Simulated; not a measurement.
Wanted: the native input for a run.

| Item | Value |
| --- | --- |
| Task | single point |
| Functional | PBE |
| Potentials or basis | all-electron LAPW, scalar-relativistic |
| Cutoff | 249 eV (chosen from the basis error) |
| Basis error allowed | 0.001 eV/atom |
| k mesh | 8 × 8 × 8 |
| Occupations | gaussian, width 0.027 eV |
| Spin | no spin polarisation |

The system is HgS.

```
CELL_PARAMETERS angstrom
0.00000 2.92585 2.92585
2.92585 0.00000 2.92585
2.92585 2.92585 0.00000
ATOMIC_POSITIONS crystal
Hg 0.00000 0.00000 0.00000
S 0.75000 0.75000 0.75000
```

Measurements of this composition are mostly on another form, of space group No. 152.

These files were run (other wordings do the same):

input.yaml

```yaml
crystal:
  lattice:
    - [0.0, 2.92585, 2.92585]
    - [2.92585, 0.0, 2.92585]
    - [2.92585, 2.92585, 0.0]
  atoms:
    - { symbol: Hg, position: [0.0, 0.0, 0.0] }
    - { symbol: S, position: [0.75, 0.75, 0.75] }
kpoints:
  mp_grid: { grid: [8, 8, 8] }
scf:
  occupations: { method: gaussian, width: 0.027 }
hamiltonian:
  xc: pbe
  pseudopotentials: { kind: all_electron, lapw: { basis_error: 0.001 } }
output:
  forces: true
  stress: true
  eigenvalues: true
```

Potentials or basis: all-electron LAPW, scalar-relativistic.

The run is started by

```bash
$ dft run input.yaml --threads 1 --pin off --max-ram 3072MiB --backend cpu --events-out ev --progress --plain --runs-dir out
```

It gave:

```
Pressure               : 4.3 GPa
Band gap on the k mesh : none (metal or under the smearing width)
```

Wall time 20 s on 1 thread of Arm Neoverse V1, with other jobs on the host, peak memory 0.29 GiB.
